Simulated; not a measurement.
Write a Python script for the DFT code, driven from Python that makes a charge-density difference against the sublattices of CSO, space group R3m. Settings (first run): LDA, PAW, cutoff 460 eV, 5×5×5 k-points, Methfessel-Paxton smearing of 0.05 eV.

```cif
data_structure
_symmetry_space_group_name_H-M 'P 1'
_symmetry_Int_Tables_number 1
_cell_length_a 4.3083
_cell_length_b 4.3083
_cell_length_c 4.3083
_cell_angle_alpha 99.736
_cell_angle_beta 99.736
_cell_angle_gamma 99.736
_cell_volume 76.06
loop_
_atom_site_label
_atom_site_type_symbol
_atom_site_fract_x
_atom_site_fract_y
_atom_site_fract_z
_atom_site_occupancy
C1 C 0.79770 0.79770 0.79770 1
S1 S 0.54100 0.54100 0.54100 1
O1 O 0.99149 0.99149 0.99149 1
```

`drho_cso.py`:
```python
'''Density of CSO less that of its sublattices.'''

import dft as az
import numpy as np

XC = 'lda'
SMEARING = 'methfessel_paxton'
SMEARING_WIDTH = 0.05
ECUT = 460
KMESH = (5, 5, 5)

VECTORS = np.array([
    [3.29399, 1.90179, 2.02352],
    [-3.29399, 1.90179, 2.02352],
    [0.0, -3.80357, 2.02352],
])
SITES = [
    ('C', [0.7977, 0.7977, 0.7977]),
    ('S', [0.541, 0.541, 0.541]),
    ('O', [0.99149, 0.99149, 0.99149]),
]


def build(cell):
    crystal = az.Crystal(lattice=az.Lattice.of(cell))
    for symbol, position in SITES:
        crystal = crystal.atom(symbol, position)
    return crystal

# same cell, cutoff and mesh for the crystal and its parts
def solve(crystal):
    return (
        crystal.calculation()
        .functional(XC)
        .occupations(SMEARING, width=SMEARING_WIDTH)
        .basis(ECUT, grid_basis='typed')
        .kpoints(*KMESH)
        .density()
        .run(threads=1)
    )


whole = solve(build(VECTORS))
difference = whole.density().channels[0].density_e_per_ang3.copy()
binding = whole.report['free_energy_ev']
for element in ['C', 'S', 'O']:
    part = az.Crystal(lattice=az.Lattice.of(VECTORS))
    for symbol, position in SITES:
        if symbol == element:
            part = part.atom(symbol, position)
    alone = solve(part)
    difference -= alone.density().channels[0].density_e_per_ang3
    binding -= alone.report['free_energy_ev']
    print(f'{element} sublattice: {alone.report["n_electrons"]:g} electrons, {alone.report["n_iterations"]} iterations')

voxel = abs(np.linalg.det(VECTORS)) / difference.size
print(f'energy of the crystal less its unpolarised sublattices: {binding / len(SITES):.4f} eV/atom')
print(f'net charge of the difference {difference.sum() * voxel:.5f} e, charge moved {0.5 * np.abs(difference).sum() * voxel:.3f} e')
print(f'extremes {difference.min():.4f} and {difference.max():.4f} e/A^3')
for (symbol, position) in SITES:
    index = tuple(int(round(p * n)) % n for p, n in zip(position, difference.shape))
    print(f'  change of the pseudo-density at the grid point nearest {symbol}: {difference[index]:+.4f} e/A^3')
```

```console
$ python drho_cso.py
C sublattice: 4 electrons, 7 iterations
S sublattice: 6 electrons, 7 iterations
O sublattice: 6 electrons, 11 iterations
energy of the crystal less its unpolarised sublattices: -6.7304 eV/atom
net charge of the difference 0.00000 e, charge moved 0.707 e
extremes -0.2063 and 0.8943 e/A^3
  change of the pseudo-density at the grid point nearest C: +0.3104 e/A^3
  change of the pseudo-density at the grid point nearest S: -0.0067 e/A^3
  change of the pseudo-density at the grid point nearest O: +0.1272 e/A^3
```

These settings explore the input space; cutoff and mesh may be short of convergence. The fields are valence quantities on the plane-wave grid; their values near the nuclei depend on the potentials. This cell is a computed structure, which may not be the phase found in nature. Charge moved counts every rearrangement, bonding and polarisation too, and is no transfer between atoms; the bare sublattices are artificial references. Values near the nuclei depend on the potentials. Hardware and time: 5.1 s on 1 thread of Arm Neoverse V1, with other jobs on the host, peak memory 0.36 GiB.
